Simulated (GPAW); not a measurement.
The system is KCl (Sylvite).

```
CELL_PARAMETERS angstrom
0.00000 3.14647 3.14647
3.14647 0.00000 3.14647
3.14647 3.14647 0.00000
ATOMIC_POSITIONS crystal
K 0.00000 0.00000 0.00000
Cl 0.50000 0.50000 0.50000
```

```yaml
Program: GPAW 26.7.0
Task: relaxation of cell and atoms
Functional: PBEsol
Dispersion: D3(BJ)
Potentials_or_basis: PAW data sets generated in the run's folder for this functional
Cutoff: 600 eV
Basis: pw
k_mesh: 7 × 7 × 7
Occupations: fermi-dirac, width 0.05 eV
Spin: no spin polarisation
```

At the start: pressure -1.5 GPa; volume 31.15 Å³/atom.

Question: How do energy, volume and symmetry change on relaxing?

Answer: Over 4 steps the energy falls by 11.5 meV/atom and the volume is 28.71 Å³/atom (-7.8 %); space group Fm-3m (No. 225, to 0.05 Å).

Step by step:
```tsv
step	energy change (eV)	largest force (eV/Å)	pressure (GPa)	volume (Å³)
1	0.0000	0.0000	-1.48	62.30
2	-0.0033	0.0000	-1.39	61.92
3	-0.0223	0.0000	0.25	56.71
4	-0.0230	0.0000	-0.03	57.42
```

Final structure:
```cif
data_structure
_symmetry_space_group_name_H-M 'P 1'
_symmetry_Int_Tables_number 1
_cell_length_a 4.3304
_cell_length_b 4.3304
_cell_length_c 4.3304
_cell_angle_alpha 60.000
_cell_angle_beta 60.000
_cell_angle_gamma 60.000
_cell_volume 57.42
loop_
_atom_site_label
_atom_site_type_symbol
_atom_site_fract_x
_atom_site_fract_y
_atom_site_fract_z
_atom_site_occupancy
K1 K 0.00000 0.00000 0.00000 1
Cl1 Cl 0.50000 0.50000 0.50000 1
```

Caveat: the real-space grid changes only in steps as the cell moves.

Cost: the PBEsol+D3(BJ) cell relaxation behind this (2 atoms in its input) took 33 s on one thread of Intel Xeon 6975P-C (Granite Rapids). The host was shared with other jobs.
